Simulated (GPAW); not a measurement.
CdS (Greenockite):

```
Cd S
1.0
     4.15000    0.00000    0.00000
    -2.07500    3.59401    0.00000
     0.00000    0.00000    6.73700
Cd S
2 2
Direct
  0.66667 0.33333 0.50000
  0.33333 0.66667 0.00000
  0.66667 0.33333 0.87500
  0.33333 0.66667 0.37500
```

| Property | Result |
| --- | --- |
| Program | GPAW 26.7.0 |
| Task | relaxation of cell and atoms |
| Functional | OLYP |
| Potentials or basis | PAW data sets generated in the run's folder for this functional |
| Cutoff | 600 eV |
| Basis | pw |
| k mesh | 5 × 5 × 3 |
| Occupations | fermi-dirac, width 0.05 eV |
| Spin | no spin polarisation |

At the start: pressure 3.9 GPa; volume 25.12 Å³/atom.

Q: How do energy, volume and symmetry change on relaxing?

A: Over 6 steps the energy falls by 22.2 meV/atom and the volume is 27.03 Å³/atom (+7.6 %); space group P6_3mc (No. 186, to 0.05 Å).

The path:
```csv
step,energy change (eV),largest force (eV/Å),pressure (GPa),volume (Å³)
1,0.0000,0.0650,3.90,100.48
2,-0.0157,0.0521,3.49,101.14
3,-0.0879,0.0257,0.32,107.29
4,-0.0888,0.0271,0.05,107.93
5,-0.0889,0.0240,0.01,108.03
6,-0.0889,0.0135,-0.04,108.14
```

Final structure:
```
Cd S
1.0
     4.24896    0.00000    0.00000
    -2.12448    3.67971    0.00000
     0.00000    0.00000    6.91648
Cd S
2 2
Direct
  0.66667 0.33333 0.49896
  0.33333 0.66667 0.99896
  0.66667 0.33333 0.87603
  0.33333 0.66667 0.37603
```

Caveat: the real-space grid changes only in steps as the cell moves.

The OLYP cell relaxation behind this (4 atoms in its input) took 1.8 min on one thread of Arm Neoverse V2. The host was shared with other jobs.
